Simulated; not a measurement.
AlP: strain energy, fitted

AlP, P6_3mc, a = 3.888 Å, c = 6.381 Å. This isn't the usual stable structure of the compound. The program: PBE, PAW, 420 eV, Γ-centred 12×12×4 mesh on 4 atoms, Gaussian smearing 0.02 eV; no spin polarisation. Series: biaxial strain in the a-b plane, c and atoms relaxed; x is the strain in per cent. y is the free energy over the unstrained cell, V0 = 20.879 Å³/atom.

| x (%) | y (meV/atom) |
| --- | --- |
| -4.5 | ? |
| -3.0 | 22.88 |
| -1.5 | 5.61 |
| 0.0 | 0.00 |
| 1.5 | 5.27 |
| 3.0 | 20.59 |
| 4.5 | 45.08 |

Q: Fit y = c2 x² + c3 x³ to the other rows, turn c2 into a modulus, and predict the missing energy.

A: Least squares on the rows shown. y = 2.4158 x² − 0.042198 x³. In eV per unit strain² c2 is 24.16; M is the biaxial modulus (E = M V0 ε²): 24.16 × 160.2 / (20.879) = 185 GPa. At x = -4.5 the fit asked for gives 52.77 meV/atom. The run gave 52.52 meV/atom, so the fit is 0.25 meV/atom too high, 0.48 % of the span of the series, against an rms of 0.02 meV/atom on the fitted rows. The row lies outside the fitted range. With a term in x⁴ added, a fit to the same known rows predicts 52.82 meV/atom, further off still.

Time and hardware: 14 of the runs behind this (inputs of 4 atoms) needed 4.2 to 41 s of wall time each (median 12 s), on one thread of Arm Neoverse V1 or Intel Xeon Platinum 8259CL (Skylake/Cascade Lake). The hosts were shared, so the times are rough. The program was a development build.
